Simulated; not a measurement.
## GaSb: equation of state with revPBE

The system is GaSb.

```
Sb Ga
1.0
     0.00000    3.05900    3.05900
     3.05900    0.00000    3.05900
     3.05900    3.05900    0.00000
Sb Ga
1 1
Direct
  0.75000 0.75000 0.75000
  0.00000 0.00000 0.00000
```

```yaml
Program: an electronic-structure code
Task: equation of state
Functional: revPBE
Potentials_or_basis: built-in PAW
Cutoff: 420 eV
Density_cutoff: 1680 eV
k_mesh: 8 × 8 × 8
Occupations: fermi-dirac, width 0.05 eV
Spin: no spin polarisation
```

* Equilibrium volume: 30.76 Å³/atom (rough: see the caveat)
* Bulk modulus: 40 GPa (rough)

Energy against volume, from the lowest point:
| volume (Å³/atom) | energy (meV/atom) |
| --- | --- |
| 26.907 | 78.46 |
| 27.480 | 54.32 |
| 28.052 | 35.29 |
| 28.625 | 20.82 |
| 29.197 | 10.36 |
| 29.770 | 3.52 |
| 30.342 | 0.00 |

All runs of the series together: 12 s on 2 threads of Intel(R) Xeon(R) Platinum 8488C (Sapphire Rapids) (shared host).

Caveat: the potentials were made for another functional, which shifts forces and pressure; the minimum lies near or beyond the end of the volumes run. Spin-orbit coupling is left out, which matters for the levels of Sb.
